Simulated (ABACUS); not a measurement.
# BaF2 (Frankdicksonite) (Fm-3m) in ABACUS: further runs

The runs below take BaF2 (Frankdicksonite) through single point, relaxation of cell and atoms, with r2SCAN.

Everything below comes from runs of ABACUS 3.10.1. Logs are shortened: lines on timing, memory, paths and dates and some standing lists are left out, and cuts for length are marked.

### 1 The structure

Symmetry: Fm-3m, No. 225, cubic system. Conventional cell: a = 6.200 Å, b = 6.200 Å, c = 6.200 Å, α = 90.00°, β = 90.00°, γ = 90.00°. Around Ba (site symmetry m-3m) lie 8 F at 2.68 Å. F (site symmetry -43m) has 4 Ba at 2.68 Å as nearest neighbours.

### 2 Single point, r2SCAN

File INPUT:

```
INPUT_PARAMETERS
suffix              BaF2
calculation         scf
basis_type          pw
pseudo_dir          ./
symmetry            1
dft_functional      MGGA_X_R2SCAN+MGGA_C_R2SCAN
ecutwfc             97
pseudo_rcut         10
nspin               1
nbands              22
ks_solver           dav
smearing_method     fd
smearing_sigma      0.00367493
scf_thr             1e-08
scf_nmax            100
mixing_type         broyden
mixing_beta         0.7
cal_force           1
cal_stress          1
mixing_tau          1
out_chg             1
kpar                4
```

File STRU:

```
ATOMIC_SPECIES
Ba 137.3270 Ba_ONCV_PBE-1.2.upf
F 18.9984 F_ONCV_PBE-1.2.upf

LATTICE_CONSTANT
8.2848101991

LATTICE_VECTORS
0.0000000000 0.7071067812 0.7071067812
0.7071067812 0.0000000000 0.7071067812
0.7071067812 0.7071067812 0.0000000000

ATOMIC_POSITIONS
Cartesian

Ba
0.0
1
0.0000000000 0.0000000000 0.0000000000 1 1 1

F
0.0
2
1.0606601718 1.0606601718 1.0606601718 1 1 1
0.3535533906 0.3535533906 0.3535533906 1 1 1
```

File KPT:

```
K_POINTS
0
Gamma
5 5 5 0 0 0
```

Potentials or basis: SG15 ONCV 1.2 PBE, plane waves.

The run is started by

```sh
> OMP_NUM_THREADS=1 mpirun -np 4 abacus > log
```

running log:

```text
ABACUS v3.10.1

               Atomic-orbital Based Ab-initio Computation at UStc

 ------------------------------------------------------------------------------------

 READING GENERAL INFORMATION
                           global_out_dir = OUT.BaF2/
                           global_in_card = INPUT
                               pseudo_dir = ./
                              orbital_dir =
                                    DSIZE = 4
                                    GSIZE = 1

 READING UNITCELL INFORMATION
                                    ntype = 2
                  lattice constant (Bohr) = 8.28481
              lattice constant (Angstrom) = 4.38413

 READING ATOM TYPE 1
                               atom label = Ba
                      L=0, number of zeta = 1
                      L=1, number of zeta = 1
                      L=2, number of zeta = 1
             number of atom for this type = 1

 READING ATOM TYPE 2
                               atom label = F
                      L=0, number of zeta = 1
                      L=1, number of zeta = 1
                      L=2, number of zeta = 1
             number of atom for this type = 2

                        TOTAL ATOM NUMBER = 3
CARTESIAN COORDINATES ( UNIT =       8.284810199100 Bohr ).
    atom                   x                   y                   z     mag                  vx                  vy                  vz
tauc_Ba1            0.0000000000        0.0000000000        0.0000000000  0.0000        0.0000000000        0.0000000000        0.0000000000
tauc_F1            1.0606601718        1.0606601718        1.0606601718  0.0000        0.0000000000        0.0000000000        0.0000000000
tauc_F2            0.3535533906        0.3535533906        0.3535533906  0.0000        0.0000000000        0.0000000000        0.0000000000

                          Volume (Bohr^3) = 402.099
                             Volume (A^3) = 59.5848

 Lattice vectors: (Cartesian coordinate: in unit of a_0)
                   +0           +0.707107           +0.707107
            +0.707107                  +0           +0.707107
            +0.707107           +0.707107                  +0
 Reciprocal vectors: (Cartesian coordinate: in unit of 2 pi/a_0)
            -0.707107           +0.707107           +0.707107
            +0.707107           -0.707107           +0.707107
            +0.707107           +0.707107           -0.707107
 The esolver type has been set to : ksdft_pw

                PAO radial cut off (Bohr) = 10

 Read in pseudopotential file is Ba_ONCV_PBE-1.2.upf
                     pseudopotential type = NC
          exchange-correlation functional = PBE
                 nonlocal core correction = 0
                        valence electrons = 10
                                     lmax = 3
                           number of zeta = 0
                     number of projectors = 8
                           L of projector = 0
                           L of projector = 0
                           L of projector = 1
                           L of projector = 1
                           L of projector = 2
                           L of projector = 2
                           L of projector = 3
                           L of projector = 3
 XC functional updated to : MGGA_X_R2SCAN+MGGA_C_R2SCAN
          exchange-correlation functional = MGGA_X_R2SCAN+MGGA_C_R2SCAN
                PAO radial cut off (Bohr) = 10

 Read in pseudopotential file is F_ONCV_PBE-1.2.upf
                     pseudopotential type = NC
          exchange-correlation functional = PBE
                 nonlocal core correction = 0
                        valence electrons = 7
                                     lmax = 1
                           number of zeta = 0
                     number of projectors = 4
                           L of projector = 0
                           L of projector = 0
                           L of projector = 1
                           L of projector = 1
 XC functional updated to : MGGA_X_R2SCAN+MGGA_C_R2SCAN
          exchange-correlation functional = MGGA_X_R2SCAN+MGGA_C_R2SCAN
     initial pseudo atomic orbital number = 0

 SETUP THE ELECTRONS NUMBER
            electron number of element Ba = 10
      total electron number of element Ba = 10
             electron number of element F = 7
       total electron number of element F = 14
            AUTOSET number of electrons:  = 24
                           occupied bands = 12
                                   NBANDS = 22
                                   NLOCAL = 27

%%%%%%%%%%%%%%%%%%%%%%%%%%%%%%%%%%%%%%%%%%%%%%%%%%%%%%%%%%%%%%%%%%%%%%%%%%%%%%%%%%%%%%%%%%%%%%%%%%%%%%%%%%
 Warning: the number of valence electrons in pseudopotential > 2 for Ba: [Xe] 6s2
 Pseudopotentials with additional electrons can yield (more) accurate outcomes, but may be less efficient.
 If you're confident that your chosen pseudopotential is appropriate, you can safely ignore this warning.
%%%%%%%%%%%%%%%%%%%%%%%%%%%%%%%%%%%%%%%%%%%%%%%%%%%%%%%%%%%%%%%%%%%%%%%%%%%%%%%%%%%%%%%%%%%%%%%%%%%%%%%%%%

 SETUP THE PLANE WAVE BASIS
 energy cutoff for charge/potential (unit:Ry) = 388
            fft grid for charge/potential = [ 54, 54, 54 ]
                        fft grid division = [ 1, 1, 1 ]
        big fft grid for charge/potential = [ 54, 54, 54 ]
                                     nbxx = 157464
                                     nrxx = 157464

 SETUP PLANE WAVES FOR CHARGE/POTENTIAL
                    number of plane waves = 51733
                         number of sticks = 1813

 PARALLEL PW FOR CHARGE/POTENTIAL
     PROC   COLUMNS(POT)             PW
        1           1813          51733
 --------------- sum -------------------
        1           1813          51733
                            number of |g| = 453
                                  max |g| = 674
                                  min |g| = 0

----------- Double Check Mixing Parameters Begin ------------
mixing_type: broyden
mixing_beta: 0.7
mixing_gg0: 1
mixing_gg0_min: 0.1
mixing_ndim: 8
----------- Double Check Mixing Parameters End ------------

 LATTICE VECTORS: (CARTESIAN COORDINATE: IN UNIT OF A0)
                   +0           +0.707107           +0.707107
            +0.707107                  +0           +0.707107
            +0.707107           +0.707107                  +0
                       right hand lattice = 1
                                   NORM_A = 1
                                   NORM_B = 1
                                   NORM_C = 1
                           ALPHA (DEGREE) = 60
                           BETA  (DEGREE) = 60
                           GAMMA (DEGREE) = 60

 The lattice vectors have been changed (STRU_SIMPLE.cif)

(for optimal symmetric configuration:)
                             BRAVAIS TYPE = 3
                     BRAVAIS LATTICE NAME = 03. Cubic F (face-centered)
                                    ibrav = 3
                                    IBRAV = 3
                                  BRAVAIS = FACE CENTERED CUBIC
                       LATTICE CONSTANT A = 1.41421
Original cell was already a primitive cell.
                        ROTATION MATRICES = 48
              PURE POINT GROUP OPERATIONS = 48
                   SPACE GROUP OPERATIONS = 48
                              POINT GROUP = O_h
               POINT GROUP IN SPACE GROUP = O_h

 SETUP K-POINTS
                                    nspin = 1
                   Input type of k points = Monkhorst-Pack(Gamma)
                                   nkstot = 125
                       right hand lattice = 1
(for reciprocal lattice: )
                             BRAVAIS TYPE = 2
                     BRAVAIS LATTICE NAME = 02. Cubic I (body-centered)
                                    ibrav = 2
                       right hand lattice = 1
(for k-lattice: )
                             BRAVAIS TYPE = 2
                     BRAVAIS LATTICE NAME = 02. Cubic I (body-centered)
                                    ibrav = 2
                       right hand lattice = 1
                        ROTATION MATRICES = 48
                               nkstot_ibz = 10
K-POINTS REDUCTION ACCORDING TO SYMMETRY
     IBZ    DIRECT_X    DIRECT_Y    DIRECT_Z  WEIGHT  ibz2bz
       1  0.00000000  0.00000000  0.00000000  0.0080       0
       2  0.20000000  0.20000000  0.20000000  0.0640       1
       3  0.40000000  0.40000000  0.40000000  0.0640       2
       4  0.20000000  0.20000000  0.00000000  0.0480       6
       5  0.40000000  0.40000000  0.20000000  0.1920       7
       6 -0.40000000  0.40000000  0.40000000  0.1920       8
       7  0.40000000  0.20000000  0.20000000  0.0960       9
       8  0.40000000  0.40000000  0.00000000  0.0480      12
       9 -0.20000000  0.40000000  0.40000000  0.0960      13
      10 -0.40000000  0.40000000  0.20000000  0.1920      38

                               nkstot now = 10
[... K-POINTS DIRECT COORDINATES: 10 rows ...]

           k-point number in this process = 3
       minimum distributed K point number = 2
[... stars of the k points ...]

[... K-POINTS CARTESIAN COORDINATES: 3 rows ...]

[... K-POINTS DIRECT COORDINATES: 3 rows ...]

 SETUP PLANE WAVES FOR WAVE FUNCTIONS
     energy cutoff for wavefunc (unit:Ry) = 97
              fft grid for wave functions = [ 54, 54, 54 ]
                    number of plane waves = 7343
                         number of sticks = 499

 PARALLEL PW FOR WAVE FUNCTIONS
     PROC   COLUMNS(POT)             PW
        1            499           7343
 --------------- sum -------------------
        1            499           7343

 SETUP NONLOCAL PSEUDOPOTENTIALS IN PLANE WAVE BASIS
 Ba non-local projectors:
 projector 1 L=0
 projector 2 L=0
 projector 3 L=1
 projector 4 L=1
 projector 5 L=2
 projector 6 L=2
 projector 7 L=3
 projector 8 L=3
 F non-local projectors:
 projector 1 L=0
 projector 2 L=0
 projector 3 L=1
 projector 4 L=1
      TOTAL NUMBER OF NONLOCAL PROJECTORS = 48

 Init Non-Local PseudoPotential table :
 Init Non-Local-Pseudopotential done.

                                     npwx = 6489

 -------------------------------------------
 SELF-CONSISTENT
 -------------------------------------------
                                 init_chg = atomic

 PW ALGORITHM --------------- ION=   1  ELEC=   1--------------------------------

 Density error is 0.576441070597
                          Error Threshold = 0.01
----------------------------------------------------------
     Energy           Rydberg                 eV
----------------------------------------------------------
 E_KohnSham     -147.4683685482      -2006.4100870199
 E_Harris       -141.4728020499      -1924.8362199046
 E_Fermi        0.4461690532         6.0704413945
----------------------------------------------------------
[... 75 lines left out ...]
 Density error is 5.88182799309e-09
                          Error Threshold = 1.29188221884e-10
----------------------------------------------------------
     Energy           Rydberg                 eV
----------------------------------------------------------
 E_KohnSham     -147.6631099490      -2009.0596797062
 E_KS(sigma->0) -147.6631099490      -2009.0596797062
 E_Harris       -147.6625734948      -2009.0523808725
 E_band         -8.9849975501        -122.2471631978
 E_one_elec     -57.9257352560       -788.1200603214
 E_Hartree      42.3332141293        575.9729268127
 E_xc           -26.3103752255       -357.9710195852
 E_Ewald        -105.7602135967      -1438.9415266124
 E_entropy(-TS) -0.0000000000        -0.0000000000
 E_descf        0.0000000000         0.0000000000
 E_exx          0.0000000000         0.0000000000
 E_Fermi        0.3126220327         4.2534409657
----------------------------------------------------------

 charge density convergence is achieved
 final etot is -2009.0596797 eV
 EFERMI = 4.2534409657 eV

 STATE ENERGY(eV) AND OCCUPATIONS    NSPIN == 1
 1/3 kpoint (Cartesian) = 0.0000 0.0000 0.0000 (6423 pws)
       1       -21.1292      0.0160000
       2       -17.6885      0.0160000
       3       -17.5439      0.0160000
       4       -5.30104      0.0160000
       5       -5.30104      0.0160000
       6       -5.30104      0.0160000
[... 14 lines left out ...]
      21        17.3690        0.00000
      22        19.4430        0.00000

 2/3 kpoint (Cartesian) = 0.14142 0.14142 0.14142 (6489 pws)
       1       -21.0447       0.128000
       2       -17.7258       0.128000
       3       -17.6394       0.128000
       4       -5.37176       0.128000
       5       -5.35947       0.128000
       6       -5.35947       0.128000
[... 14 lines left out ...]
      21        18.0234        0.00000
      22        19.1376        0.00000

 3/3 kpoint (Cartesian) = 0.28284 0.28284 0.28284 (6481 pws)
       1       -20.8947       0.128000
       2       -17.8724       0.128000
       3       -17.7216       0.128000
       4       -5.46855       0.128000
       5       -5.44958       0.128000
       6       -5.44958       0.128000
[... 14 lines left out ...]
      21        18.1490        0.00000
      22        19.1422        0.00000

------------------------------------------------------------------------------------------
 TOTAL-FORCE (eV/Angstrom)
------------------------------------------------------------------------------------------
                       Ba1         0.0000000000         0.0000000000         0.0000000000
                        F1         0.0000000000         0.0000000000         0.0000000000
                        F2         0.0000000000         0.0000000000         0.0000000000
------------------------------------------------------------------------------------------

----------------------------------------------------------------
 TOTAL-STRESS (KBAR)
----------------------------------------------------------------
        -3.8882289192        -0.0000000000         0.0000000000
        -0.0000000000        -3.8882289192         0.0000000000
        -0.0000000000         0.0000000000        -3.8882289192
----------------------------------------------------------------
 TOTAL-PRESSURE: -3.888229 KBAR

 --------------------------------------------
 !FINAL_ETOT_IS -2009.0596797062341921 eV
 --------------------------------------------
```

Run time: 51 s. Hardware: 4 MPI ranks of Intel Xeon Platinum 8259CL at 2.50GHz (Skylake/Cascade Lake), shared host; peak memory 0.6 GiB.

What came out:

```
Free energy            : -2009.0597 eV
Pressure               : -0.4 GPa
Band gap on the k mesh : 7.36 eV, indirect (least direct gap 7.46 eV)
```

Caveat: the potentials were made for another functional, which shifts forces and pressure; spin-orbit coupling is left out, which moves the levels of the heavy elements; an odd mesh through Γ misses points on the zone boundary, where band edges often lie.

(Part 1 of 2 ends here.)
